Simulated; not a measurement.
ScAs across functionals

```xyz
2
Lattice="0.0000 2.7435 2.7435 2.7435 0.0000 2.7435 2.7435 2.7435 0.0000" Properties=species:S:1:pos:R:3 pbc="T T T"
Sc    0.0000    0.0000    0.0000
As    2.7435    2.7435    2.7435
```

Atoms are numbered in the order listed.

The cell is COD entry 9008711, as deposited and not checked against the literature; nothing was relaxed. It differs from other determinations.

One fixed cell is solved with several functionals by PAW with the default files, scalar-relativistically. A positive pressure means that the functional wants a larger cell.

The PAW files were made with PBE; their cores are remade for each functional.

Sampling and basis: a Γ-centred 10×10×10 k mesh, Fermi–Dirac smearing of 0.03 eV, cutoff 420 eV, no spin polarisation.

Cutoffs: PBE 420 eV, LDA 420 eV, PBEsol 420 eV, r²SCAN 500 eV.

Q: One of the runs gave P (GPa) = -3.61, lowest level at Γ above −25 eV, from the valence-band top or, without a gap, the Fermi level (eV) = -11.66. Which setting was it?
A. LDA
B. PBE
C. r²SCAN
D. PBEsol

A: D. The full set:
```tsv
setting	P (GPa)	lowest level at Γ above −25 eV, from the valence-band top or, without a gap, the Fermi level (eV)
PBE	-0.16	-11.66
LDA	-6.31	-11.66
PBEsol	-3.61	-11.66
r²SCAN	-0.56	-12.22
```

Time and hardware: 4 timed runs behind this (inputs of 2 atoms) took 3.6 to 15 s of wall time each, on one thread (processor not recorded). Launch command of the longest: `dft run input.yaml --threads 1 --pin off --max-ram 2048MiB --backend cpu --events-out ev --progress --plain --runs-dir out`. The program was a development build.
